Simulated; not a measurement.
# Ca2CuCl2O2 (I4/mmm): reference runs

Aim: a first look at Ca2CuCl2O2 with PBE, on the cell as given and on a disturbed one.

Program: an electronic-structure code. These are calculated values, not measurements. Logs are shortened: lines on timing, memory, paths and dates and some standing lists are left out, and cuts for length are marked.

### 1 The structure

Symmetry: I4/mmm, No. 139, tetragonal system. Conventional cell: a = 3.866 Å, b = 3.866 Å, c = 14.975 Å, α = 90.00°, β = 90.00°, γ = 90.00°. Around Cu (site symmetry 4/mmm) lie 4 O at 1.93 Å. Ca (site symmetry 4mm) has 4 O at 2.49 Å as nearest neighbours. Around Cl (site symmetry 4mm) lie 1 Cu at 2.73 Å and 4 Ca at 2.97 Å. Around O (site symmetry mmm) lie 2 Cu at 1.93 Å.

### 2 Single point, PBE

Contents of input.yaml:

```yaml
crystal:
  lattice:
    - [-1.933, 1.933, 7.4875]
    - [1.933, -1.933, 7.4875]
    - [1.933, 1.933, -7.4875]
  atoms:
    - { symbol: Cu, position: [0.0, 0.0, 0.0] }
    - { symbol: Ca, position: [0.6043, 0.6043, 0.0] }
    - { symbol: Ca, position: [0.3957, 0.3957, 0.0] }
    - { symbol: Cl, position: [0.8174, 0.8174, 0.0] }
    - { symbol: Cl, position: [0.1826, 0.1826, 0.0] }
    - { symbol: O, position: [0.0, 0.5, 0.5] }
    - { symbol: O, position: [0.5, 0.0, 0.5] }
hamiltonian:
  xc: pbe
  pseudopotentials: { kind: paw }
kpoints:
  mp_grid: { grid: [10, 10, 10] }
scf:
  occupations: { method: fermi_dirac, width: 0.05 }
output:
  forces: true
  stress: true
  eigenvalues: true
  write_density: true
  write_potential: true
  elf: true
  volumetric_format: npy
```

Potentials or basis: built-in PAW.

Command:

```
$ dft run input.yaml --threads 4 --pin off --max-ram 10240MiB --backend cpu --events-out ev --progress --plain --runs-dir out
```

Standard output:

```text
Warning: RAYON_NUM_THREADS=4 ignored (pool sized by the plan → 4); use --threads N
basis.fft_grid_basis auto: the FFT boxes are laid along the combinations [[1, -1, 0], [0, 1, 0], [1, 0, 1]] of the cell's own vectors, 5.467, 7.971 and 3.866 Å long. The dense box has 40×54×27 points. Along the cell's own vectors, as sized, it would have 54×54×54, 2.70 times as many. Of the 16 symmetry operations that the crystal satisfies within crystal.symmetry.tolerance (time reversal apart; of a slab, those that keep its plane) the dense box along the cell's own vectors carries 16, and the one as laid loses 14 of those. basis.fft_grid_basis: typed keeps the cell's own vectors: state it where this run's energies or levels are differenced outside the engine with another run's, or held beside a run that keeps those vectors. Those combinations have planes normal to reciprocal vector 3, as the cell's own vectors have. Each planar average written beside output.write_density, output.write_potential has a row for each plane of the box: 27. The volumetric files lie along those combinations, not along the cell's own vectors: a cube or XSF file states them, and fields.json those of NumPy files.
Engine: dft, x86_64-unknown-linux-gnu
Pseudopotentials: kind: paw
Pseudopotential: Cu, paw, valence charge 19, recommended cutoff 420 eV (normal), Cu.paw
Pseudopotential: Ca, paw, valence charge 10, recommended cutoff 420 eV (normal), Ca.paw
Pseudopotential: Cl, paw, valence charge 7, recommended cutoff 420 eV (normal), Cl.paw
Pseudopotential: O, paw, valence charge 6, recommended cutoff 420 eV (normal), O.paw
Functional definition: PBE
  parameter kappa = 0.804
  parameter beta = 0.06672455060314922
  exchange = pbe_x(kappa = kappa, mu = beta*pi^2/3)
  correlation = pbe_c(beta = beta)
Crystal: 7 atoms, lattice volume = 111.908 Å³
Basis set: ecut = 420 eV, 2213 PW (Γ), FFT grids on a1−a2, a2, a1+a3, exchange–correlation on 80×108×54 points (8 copies of the dense FFT grid, shifted against one another)
Bands: 40, of which v1, the nominal top of the filled ones, is band 33 counted from 1 (32 counted from 0)
Symmetry: 16 space group operations
Space group: I4/mmm (ITA 139), of the structure as read, at distance tolerance 4.8e-5 Å
k-points: 102 of 1000
Non-local potential: Cu, projectors of the file, l = 0: 3, l = 1: 2, l = 2: 3, l = 3: 1
Non-local potential: Ca, projectors of the file, l = 0: 3, l = 1: 2, l = 2: 2
Non-local potential: Cl, projectors of the file, l = 0: 2, l = 1: 2, l = 2: 2
Non-local potential: O, projectors of the file, l = 0: 2, l = 1: 2, l = 2: 1
PAW form: soft (Blöchl's): semilocal exchange-correlation on the pseudo side does not see the compensation charge
PAW one-centre angular grid: Cu, 590 points (default); XC on 64 Gauss nodes
PAW one-centre angular grid: Ca, 110 points (default); XC on 64 Gauss nodes
PAW one-centre angular grid: Cl, 110 points (default); XC on 64 Gauss nodes
PAW one-centre angular grid: O, 110 points (default); XC on 64 Gauss nodes
Initial density: superposition of atomic densities (neutral atoms: chi_scale 0, normalization atom), corrected by the library's trained network
Initial wavefunctions: pseudopotential atomic-orbital guess
Functional: x = pbe(κ = 0.804, μ = 0.2195149727645171), c = pbe(β = 0.06672455060314922)
SCF iter   1: F=—  HF=-13562.013622 eV  |F-HF|=—  |Δ(HF+E_count)|=         —  Δρ=1.69e-3  dr2=2.17e-3  ethr=1.77e-3  ⟨swp⟩=8.8  Hψ=19561  notcnv=0
preconditioner: auto → Kerker (q_TF=auto, 2.492 Å⁻¹)  [metal: Δε(μ)=0.039 eV  Ē_g=13.866 eV  σ=0.050 eV  W_gap=0.19  n_scr=32 (ndim 8)  ℏωp=25.6 eV  f_vac=0.006  D(μ)=1.27/eV (n_scr^D=2)]
SCF iter   2: F=—  HF=-13562.014512 eV  |F-HF|=—  |Δ(HF+E_count)|=   8.90e-4  Δρ=8.14e-4  dr2=4.21e-4  ethr=3.34e-6  ⟨swp⟩=2.0  Hψ=7843  notcnv=0  defer=2
SCF iter   3: F=—  HF=-13562.014680 eV  |F-HF|=—  |Δ(HF+E_count)|=   1.68e-4  Δρ=3.77e-4  dr2=1.20e-4  ethr=6.47e-7  ⟨swp⟩=2.0  Hψ=5223  notcnv=0  defer=2
SCF iter   4: F=—  HF=-13562.014755 eV  |F-HF|=—  |Δ(HF+E_count)|=   7.47e-5  Δρ=2.93e-4  dr2=7.89e-5  ethr=1.84e-7  ⟨swp⟩=2.0  Hψ=7179  notcnv=0  defer=2
SCF iter   5: F=—  HF=-13562.014753 eV  |F-HF|=—  |Δ(HF+E_count)|=   2.23e-6  Δρ=6.54e-5  dr2=9.09e-6  ethr=1.21e-7  ⟨swp⟩=2.0  Hψ=5396  notcnv=0  defer=2
SCF iter   6: F=—  HF=-13562.014751 eV  |F-HF|=—  |Δ(HF+E_count)|=   1.39e-6  Δρ=1.63e-5  dr2=1.11e-6  ethr=1.40e-8  ⟨swp⟩=2.0  Hψ=5503  notcnv=0  defer=2
SCF iter   7: F=—  HF=-13562.014751 eV  |F-HF|=—  |Δ(HF+E_count)|=   2.68e-7  Δρ=5.65e-6  dr2=2.06e-7  ethr=1.71e-9  ⟨swp⟩=2.2  Hψ=5737  notcnv=0  defer=2
SCF iter   8: F=-13562.014751 eV  HF=-13562.014751 eV  |F-HF|=6.87e-8  |Δ(HF+E_count)|=   2.46e-8  Δρ=2.78e-6  dr2=8.24e-8  ethr=1.54e-10  ⟨swp⟩=11.4  Hψ=26557  notcnv=0
SCF 1 converged in 8 iterations: F = -13562.014751 eV  dr2 = 8.24e-8
SCF converged after 8 iterations
Free energy (F): -13562.014751 eV
Harris-Foulkes:  -13562.014751 eV  (|F-HF|=6.87e-8)
Internal energy: -13562.004947 eV  (E = F + TS)
E sigma→0 (E₀):  -13562.009849 eV
Entropy (-TS):   -0.009804 eV (-1.401 meV/atom)
Fermi energy:    8.583121 eV
--- Per-component energies (eV) ---
  E_band       = -742.257712
  E_kinetic    = 1530.335548
  E_local      = -10186.047070  (includes V_loc(G=0)·N_el)
  E_nonlocal   = 671.466214
  E_hartree    = 4390.265292
  E_xc         = -729.106671
  E_vxc        = -894.735663  (∫ρ·V_xc dr)
  E_paw        = -5013.260614  (= ΣΔE_a)
  E_vpaw       = -643.790695  (= ΣTr[D̂ρ^β])
  E_aug_tail   = 0.005454  (compensation charges beyond the density's cutoff)
  E_ewald      = -4225.663100
  E_smearing   = -0.009804  (= −TS)
  E_closure    = 0.000000  (closes the sum)
  Σ components = -13562.014751   (vs F -13562.014751, Δ=0.00e0)
--- Forces (eV/Å), atoms counted from 1 ---
  atom   1  Cu    -0.00000000     0.00000000    -0.00000000
  atom   2  Ca     0.00000000    -0.00000000     0.07499988
  atom   3  Ca     0.00000000     0.00000000    -0.07499988
  atom   4  Cl     0.00000000     0.00000000    -0.08514166
  atom   5  Cl     0.00000000     0.00000000     0.08514166
  atom   6  O      0.00000000     0.00000000     0.00000000
  atom   7  O      0.00000000     0.00000000     0.00000000
  max |Σ_I F_I| component: 1.39e-17 eV/Å
--- Stress (GPa, compression-positive) ---
        1.760211       0.000000      -0.000000
        0.000000       1.760211       0.000000
        0.000000       0.000000       2.591938
  P = ⅓ Tr σ = 2.0375 GPa (20.375 kbar)
--- Band table (eV; the first three rows and the last of 102) ---
  k-point 0: bands = ["-103.7322", "-61.2960", "-61.2960", "-60.7496", "-31.6930", "-31.6547", "-13.1201", "-12.6818", "-12.6818", "-12.6310", "-12.6310", "-12.5787", "-9.6025", "-8.7255", "-7.0866", "-6.5478", "3.6784", "3.6927", "3.7186", "3.7186", "4.8797", "4.8797", "5.6761", "5.7918", "5.7918", "5.9194", "6.3055", "6.3055", "6.3905", "6.6213", "6.6213", "6.7696", "6.9881", "11.8842", "12.0499", "12.6668", "12.7098", "13.3115", "13.4360", "13.6471"]
  k-point 1: bands = ["-103.7322", "-61.2960", "-61.2960", "-60.7496", "-31.6915", "-31.6535", "-13.1013", "-12.7068", "-12.7044", "-12.6444", "-12.6403", "-12.5759", "-9.5303", "-8.7377", "-7.0422", "-6.5415", "3.4023", "3.5951", "3.7028", "3.8309", "4.6574", "5.0632", "5.3665", "5.5426", "5.6979", "5.6997", "5.9888", "6.1881", "6.5564", "6.6166", "6.6801", "7.1333", "7.5212", "12.3089", "12.3341", "12.7958", "12.8653", "13.2966", "13.4802", "13.5461"]
  k-point 2: bands = ["-103.7322", "-61.2961", "-61.2961", "-60.7496", "-31.6877", "-31.6504", "-13.0537", "-12.7631", "-12.7618", "-12.6751", "-12.6647", "-12.5690", "-9.3444", "-8.7688", "-6.9265", "-6.5398", "2.8471", "3.5398", "3.5742", "3.9478", "4.2511", "4.5302", "5.0958", "5.2543", "5.3330", "5.5151", "5.6030", "6.1441", "6.8837", "6.9914", "7.0000", "7.2869", "8.4971", "12.8091", "12.9842", "13.1464", "13.2561", "13.3475", "13.4649", "13.6346"]
  k-point 101: bands = ["-103.7322", "-61.2960", "-61.2960", "-60.7496", "-31.6927", "-31.6550", "-13.1071", "-12.6829", "-12.6829", "-12.6299", "-12.6299", "-12.5976", "-9.5827", "-8.7256", "-7.1427", "-6.5077", "3.2523", "3.7190", "3.7190", "4.5593", "4.9080", "4.9080", "5.6710", "5.6750", "5.6750", "5.6829", "5.9194", "6.4374", "6.4374", "6.5831", "6.5831", "6.7695", "7.1496", "11.6468", "11.6808", "13.2489", "13.2583", "13.5141", "13.5612", "13.5613"]
```

Run time: 7.4 s. Hardware: 4 threads of AMD EPYC 7R13 (Zen 3), shared host; peak memory 0.71 GiB.

Results:

- Free energy: -13562.0148 eV
- Pressure: 2.0 GPa
- Largest force: 0.085 eV/Å
- Band gap on the k mesh: none (metal or under the smearing width)

Forces in eV/Å, atoms in the order of the input:
```
Cu   0.000  0.000  0.000
Ca   0.000  0.000  0.075
Ca   0.000  0.000 -0.075
Cl   0.000  0.000 -0.085
Cl   0.000  0.000  0.085
O    0.000  0.000  0.000
O    0.000  0.000  0.000
```

Caveat: an odd number of electrons without spin polarisation forces a metal; a magnetic or distorted state may lie lower; the run has no spin polarisation; semilocal functionals often make such compounds metallic where correlation or magnetic order opens a gap, which also shifts bond lengths. With open d or f shells a metallic result of PBE can be an artefact of self-interaction; +U or a hybrid may open a gap.

### 3 Single point, PBE (atoms moved at random, drawn with an rms of 0.05 Å)

Contents of input.yaml:

```yaml
crystal:
  lattice:
    - [-1.933, 1.933, 7.4875]
    - [1.933, -1.933, 7.4875]
    - [1.933, 1.933, -7.4875]
  atoms:
    - { symbol: Cu, position: [0.006483, -0.001707, 0.002578] }
    - { symbol: Ca, position: [0.599431, 0.607873, 0.007444] }
    - { symbol: Ca, position: [0.400522, 0.394285, 0.004212] }
    - { symbol: Cl, position: [0.812559, 0.82558, 0.006919] }
    - { symbol: Cl, position: [0.189841, 0.186801, 0.012176] }
    - { symbol: O, position: [-0.002647, 0.482482, 0.47499] }
    - { symbol: O, position: [0.502979, 0.001926, 0.508511] }
hamiltonian:
  xc: pbe
  pseudopotentials: { kind: paw }
kpoints:
  mp_grid: { grid: [10, 10, 10] }
scf:
  occupations: { method: fermi_dirac, width: 0.05 }
output:
  forces: true
  stress: true
  eigenvalues: true
```

Potentials or basis: built-in PAW.

Command:

```
$ dft run input.yaml --threads 4 --pin off --max-ram 10240MiB --backend cpu --events-out ev --progress --plain --runs-dir out
```

Standard output:

```text
Warning: RAYON_NUM_THREADS=4 ignored (pool sized by the plan → 4); use --threads N
basis.fft_grid_basis auto: the FFT boxes are laid along the combinations [[1, 0, 1], [0, 1, 1], [0, 0, 1]] of the cell's own vectors, 3.866, 3.866 and 7.971 Å long. The dense box has 27×27×54 points. Along the cell's own vectors, as sized, it would have 54×54×54, 4.00 times as many. basis.fft_grid_basis: typed keeps the cell's own vectors: state it where this run's energies or levels are differenced outside the engine with another run's, or held beside a run that keeps those vectors.
[... 11 set-up lines as earlier in the session ...]
Crystal: 7 atoms, lattice volume = 111.908 Å³
Basis set: ecut = 420 eV, 2213 PW (Γ), FFT grids on a1+a3, a2+a3, a3, exchange–correlation on 54×54×108 points (8 copies of the dense FFT grid, shifted against one another)
Bands: 40, of which v1, the nominal top of the filled ones, is band 33 counted from 1 (32 counted from 0)
Symmetry: 1 space group operations
Space group: P1 (ITA 1), of the structure as read, at distance tolerance 4.8e-5 Å
k-points: 504 of 1000 (time reversal used)
[... 12 set-up lines as earlier in the session ...]
SCF iter   1: F=—  HF=-13561.929300 eV  |F-HF|=—  |Δ(HF+E_count)|=         —  Δρ=1.78e-3  dr2=2.40e-3  ethr=1.77e-3  ⟨swp⟩=8.5  Hψ=96398  notcnv=0
preconditioner: auto → Kerker (q_TF=auto, 2.492 Å⁻¹)  [metal: Δε(μ)=0.035 eV  Ē_g=13.891 eV  σ=0.050 eV  W_gap=0.17  n_scr=32 (ndim 8)  ℏωp=25.6 eV  f_vac=0.006  D(μ)=1.26/eV (n_scr^D=2)]
SCF iter   2: F=—  HF=-13561.930343 eV  |F-HF|=—  |Δ(HF+E_count)|=   1.04e-3  Δρ=8.42e-4  dr2=4.79e-4  ethr=3.70e-6  ⟨swp⟩=2.0  Hψ=38758  notcnv=0  defer=8
SCF iter   3: F=—  HF=-13561.930517 eV  |F-HF|=—  |Δ(HF+E_count)|=   1.74e-4  Δρ=3.87e-4  dr2=1.36e-4  ethr=7.37e-7  ⟨swp⟩=2.2  Hψ=26356  notcnv=0  defer=8
SCF iter   4: F=—  HF=-13561.930596 eV  |F-HF|=—  |Δ(HF+E_count)|=   7.89e-5  Δρ=2.14e-4  dr2=5.41e-5  ethr=2.09e-7  ⟨swp⟩=2.0  Hψ=35372  notcnv=0  defer=8
SCF iter   5: F=—  HF=-13561.930563 eV  |F-HF|=—  |Δ(HF+E_count)|=   3.29e-5  Δρ=6.50e-5  dr2=6.98e-6  ethr=8.32e-8  ⟨swp⟩=2.0  Hψ=27139  notcnv=0  defer=8
SCF iter   6: F=—  HF=-13561.930562 eV  |F-HF|=—  |Δ(HF+E_count)|=   9.77e-7  Δρ=1.65e-5  dr2=9.87e-7  ethr=1.07e-8  ⟨swp⟩=2.1  Hψ=27909  notcnv=0  defer=8
SCF iter   7: F=—  HF=-13561.930562 eV  |F-HF|=—  |Δ(HF+E_count)|=   1.96e-7  Δρ=6.89e-6  dr2=2.42e-7  ethr=1.52e-9  ⟨swp⟩=2.3  Hψ=28035  notcnv=0  defer=8
SCF iter   8: F=—  HF=-13561.930562 eV  |F-HF|=—  |Δ(HF+E_count)|=   1.90e-8  Δρ=3.85e-6  dr2=1.08e-7  ethr=1.54e-10  ⟨swp⟩=8.4  Hψ=78913  notcnv=0
SCF iter   9: F=-13561.930562 eV  HF=-13561.930562 eV  |F-HF|=2.25e-8  |Δ(HF+E_count)|=   2.40e-8  Δρ=2.41e-6  dr2=2.79e-8  ethr=1.54e-10  ⟨swp⟩=4.2  Hψ=59531  notcnv=0
SCF 1 converged in 9 iterations: F = -13561.930562 eV  dr2 = 2.79e-8
SCF converged after 9 iterations
Free energy (F): -13561.930562 eV
Harris-Foulkes:  -13561.930562 eV  (|F-HF|=2.25e-8)
Internal energy: -13561.920770 eV  (E = F + TS)
E sigma→0 (E₀):  -13561.925666 eV
Entropy (-TS):   -0.009792 eV (-1.399 meV/atom)
Fermi energy:    8.465019 eV
--- Per-component energies (eV) ---
  E_band       = -745.716966
  E_kinetic    = 1530.939504
  E_local      = -10254.317309  (includes V_loc(G=0)·N_el)
  E_nonlocal   = 671.562185
  E_hartree    = 4422.431476
  E_xc         = -729.237425
  E_vxc        = -894.916383  (∫ρ·V_xc dr)
  E_paw        = -5013.321528  (= ΣΔE_a)
  E_vpaw       = -643.839222  (= ΣTr[D̂ρ^β])
  E_aug_tail   = 0.005401  (compensation charges beyond the density's cutoff)
  E_ewald      = -4189.983073
  E_smearing   = -0.009792  (= −TS)
  E_closure    = 0.000000  (closes the sum)
  Σ components = -13561.930562   (vs F -13561.930562, Δ=0.00e0)
--- Forces (eV/Å), atoms counted from 1 ---
  atom   1  Cu    -0.84201553    -0.12143405    -0.09589771
  atom   2  Ca    -0.12454782     0.03589541     0.59449780
  atom   3  Ca    -0.01546829    -0.02635176    -0.33644335
  atom   4  Cl    -0.09117869     0.07796870     0.10117433
  atom   5  Cl    -0.01116145    -0.06371181     0.01599975
  atom   6  O      1.37048836     0.18839286    -0.22143212
  atom   7  O     -0.28610552    -0.09076827    -0.05792329
  max |Σ_I F_I| component: 2.46e-5 eV/Å
--- Stress (GPa, compression-positive) ---
        2.342988      -0.011987      -0.089918
       -0.011987       2.038298       0.044921
       -0.089918       0.044921       3.459759
  P = ⅓ Tr σ = 2.6137 GPa (26.137 kbar)
--- Band table (eV; the first three rows and the last of 504) ---
  k-point 0: bands = ["-103.8646", "-61.4387", "-61.4274", "-60.8737", "-31.7841", "-31.5796", "-13.2042", "-12.7699", "-12.7570", "-12.5742", "-12.5674", "-12.5576", "-9.7220", "-8.8874", "-7.0149", "-6.4488", "3.5389", "3.5565", "3.6354", "3.7403", "4.9462", "4.9554", "5.5136", "5.7269", "5.8309", "5.8861", "6.1609", "6.1719", "6.3385", "6.4222", "6.5513", "6.7433", "6.9286", "11.8345", "12.0893", "12.5976", "12.8267", "13.3210", "13.4199", "13.7040"]
  k-point 1: bands = ["-103.8646", "-61.4387", "-61.4274", "-60.8737", "-31.7828", "-31.5782", "-13.1848", "-12.7891", "-12.7771", "-12.5893", "-12.5815", "-12.5607", "-9.6506", "-8.8949", "-6.9699", "-6.4443", "3.2852", "3.5326", "3.5589", "3.8396", "4.6991", "5.1173", "5.2365", "5.4401", "5.7028", "5.7547", "5.9176", "6.0809", "6.4224", "6.5028", "6.6066", "7.0516", "7.4103", "12.2639", "12.3456", "12.7008", "13.0045", "13.3157", "13.4796", "13.5840"]
  k-point 2: bands = ["-103.8646", "-61.4388", "-61.4275", "-60.8737", "-31.7793", "-31.5747", "-13.1348", "-12.8374", "-12.8272", "-12.6314", "-12.6216", "-12.5525", "-9.4674", "-8.9143", "-6.8521", "-6.4460", "2.7346", "3.3978", "3.5216", "3.9512", "4.2766", "4.3982", "5.1437", "5.1851", "5.3936", "5.5388", "5.6261", "5.9889", "6.7492", "6.8637", "6.8982", "7.2088", "8.3694", "12.6960", "12.9843", "13.1407", "13.2407", "13.4174", "13.4893", "13.6697"]
  k-point 503: bands = ["-103.8646", "-61.4387", "-61.4274", "-60.8737", "-31.7840", "-31.5796", "-13.1934", "-12.7701", "-12.7573", "-12.5881", "-12.5692", "-12.5581", "-9.7045", "-8.8875", "-7.0656", "-6.4113", "3.2429", "3.5411", "3.5573", "4.5855", "4.9769", "4.9778", "5.4735", "5.5956", "5.7114", "5.7514", "5.7870", "6.2746", "6.3404", "6.4020", "6.5183", "6.7343", "7.0794", "11.5723", "11.7254", "13.2853", "13.3477", "13.4653", "13.4855", "13.6506"]
```

It took 48 s on 4 threads of AMD EPYC 7R13 (Zen 3), shared host; peak memory 1.6 GiB.

What came out:

```yaml
Free_energy: -13561.9306 eV
Pressure: 2.6 GPa
Largest_force: 1.401 eV/Å
Band_gap_on_the_k_mesh: none (metal or under the smearing width)
```

Forces in eV/Å, atoms in the order of the input:
```
Cu  -0.842 -0.121 -0.096
Ca  -0.125  0.036  0.594
Ca  -0.015 -0.026 -0.336
Cl  -0.091  0.078  0.101
Cl  -0.011 -0.064  0.016
O    1.370  0.188 -0.221
O   -0.286 -0.091 -0.058
```

Caveat: an odd number of electrons without spin polarisation forces a metal; a magnetic or distorted state may lie lower; the run has no spin polarisation; semilocal functionals often make such compounds metallic where correlation or magnetic order opens a gap, which also shifts bond lengths.
